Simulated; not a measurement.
## NaTiO₂ (R-3m): electronic heat capacity and spin susceptibility from the density of states

Computed with an electronic-structure code, DFT PBE, scalar-relativistic, plane waves, PAW.

Plane waves to 420 eV, a k mesh through Γ of 18×18×18 on the computed 4-atom cell and Gaussian smearing (0.10 eV); no spin polarisation.

Relaxed cell: R-3m, a = 2.992 Å, b = 2.992 Å, c = 16.623 Å, α = 90.00°, β = 90.00°, γ = 120.00°, 4 atoms in the primitive cell. Whether it is the stable form of this composition wasn't checked.

The density of states at the Fermi level is 2.029 states/eV in the cell of 4 atoms (1 formula unit; both spins, tetrahedra on a 27×27×27 mesh).

Problem. What Sommerfeld coefficient and Pauli susceptibility does this give?

Solution. Per formula unit N(E_F) = 2.029 states/eV. γ = (π²/3) k_B² N(E_F) N_A = 2.357 mJ/(mol K²) per state/eV, so γ = 4.8 mJ/(mol K²), a mole of formula units. χ_P = μ_B² N(E_F) N_A = 3.23×10⁻⁵ emu/mol per state/eV gives 6.6×10⁻⁵ emu/mol. This is the bare band result: a measured γ of the same phase is as a rule larger by a factor 1 + λ from phonons and spin fluctuations, the spin part of χ is larger by the Stoner factor, and a measured χ also holds orbital and core terms. N(E_F) at one energy is sensitive to the mesh where the density of states has sharp peaks.

Spin polarisation was left out, and a magnetic state may lie lower.

A ferromagnetic start lost its moments in a first run, so spin was left out; other magnetic orders weren't tried.

Cost: 1 run of about 1.6 core-minutes, on Arm Neoverse V2 (shared hosts).